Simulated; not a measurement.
# Lattice vibrations of SnP3 at Γ

Computed with an electronic-structure code, DFT PBE, scalar-relativistic, plane waves, PAW. Settings: 420 eV plane-wave cutoff, Γ-centred 6×6×6 mesh, Fermi-Dirac smearing of 0.15 eV. No spin polarisation. Phonons by linear response, acoustic sum rule imposed.

The cell, relaxed at this level:
```
Sn P
1.0
     3.73013    2.15359    3.59022
    -3.73013    2.15359    3.59022
     0.00000   -4.30719    3.59022
Sn P
2 6
Direct
  0.25435 0.25435 0.25435
  0.74565 0.74565 0.74565
  0.79843 0.25650 0.79843
  0.79843 0.79843 0.25650
  0.25650 0.79843 0.79843
  0.20157 0.74350 0.20157
  0.74350 0.20157 0.20157
  0.20157 0.20157 0.74350
```

It was relaxed at this level from a cell as deposited in COD. In a metal, frequencies depend on the k mesh and the smearing, soft modes most. Spin–orbit coupling is left out, which matters for heavy elements.

(1) Is this structure stable against zone-centre distortions?

(2) List the optical modes at Γ (i marks imaginary ones).

Answers

(1) Yes, at Γ: no optical mode is imaginary. Strains and other wave vectors aren't tested by this run.

(2)
| frequency (meV) | degeneracy |
| --- | --- |
| 8.6 | 2 |
| 9.9 | 1 |
| 15.2 | 1 |
| 15.5 | 1 |
| 16.2 | 2 |
| 16.4 | 2 |
| 27.9 | 2 |
| 31.0 | 2 |
| 38.2 | 1 |
| 40.3 | 1 |
| 44.8 | 1 |
| 47.7 | 2 |
| 48.1 | 2 |
| 48.6 | 1 |

The PBE phonon run behind this took 24 min (wall time) on one thread of Intel Xeon at 2.5 GHz (Skylake/Cascade Lake), with a peak memory of 2.2 GiB. Command: `dft run input.yaml --threads 1 --pin off --max-ram 2560MiB --backend cpu --events-out ev --progress --plain --runs-dir out`. The host was shared, so the time is rough. The program was a development build.
